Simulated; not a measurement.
**CaF₂: stiffness from a series of strains**

```
CELL_PARAMETERS angstrom
0.00000 2.73125 2.73125
2.73125 0.00000 2.73125
2.73125 2.73125 0.00000
ATOMIC_POSITIONS crystal
Ca 0.00000 0.00000 0.00000
F 0.25000 0.25000 0.25000
F 0.75000 0.75000 0.75000
```

Atoms are numbered in the order listed.

The cell is COD entry 5000222, as deposited and not checked against the literature; nothing was relaxed.

These are results of DFT, PBE, all-electron LAPW, scalar-relativistic, not measurements.

The runs use a Γ-centred 8×8×8 k mesh, Fermi–Dirac smearing of 0.02 eV, basis error target 1 meV/atom, no spin polarisation.

The strain is applied along the Cartesian axes of the cell as listed (the other components stay zero). Fractional coordinates are held (clamped ions).

σ is the change of stress from the unstrained cell, whose pressure is 2.15 GPa (positive in compression); in σ tension is positive, so slopes are stress–strain coefficients at that pressure.

Only quantities that a quadratic follows smoothly over the whole series are listed; rougher ones are left out.

| εxx = εyy | σzz (GPa) | σxx (GPa) |
| --- | --- | --- |
| -0.0300 | -3.50 | -7.33 |
| -0.0200 | -2.19 | -4.67 |
| -0.0100 | -1.02 | -2.23 |
| 0.0000 | 0.00 | 0.00 |
| 0.0100 | 0.90 | 2.04 |
| 0.0300 | 2.35 | 5.61 |

Fit the series and read off the stiffness at zero strain.

Least-squares fits y = p0 + p1 x + p2 x² to the rows give σzz (GPa): p1 = 97.3, p2 = -640; σxx (GPa): p1 = 215, p2 = -960. So 2 C12 = 97 GPa and C11 + C12 = 215 GPa.

One run, at εxx = εyy = 0.0200, is withheld. Predict its row.

The fits give 1.69, 3.93; the run gave 1.68, 3.90.

Run times: 7 timed runs behind this (inputs of 3 atoms) took 8 to 16 s of wall time each (median 15 s), on one thread of various Arm Neoverse and Intel Xeon processors. Launch command: `dft run input.yaml --threads 1 --pin off --max-ram 4096MiB --backend cpu --events-out ev --progress --plain --runs-dir out`. The hosts were shared, so the times are rough. The program was a development build.
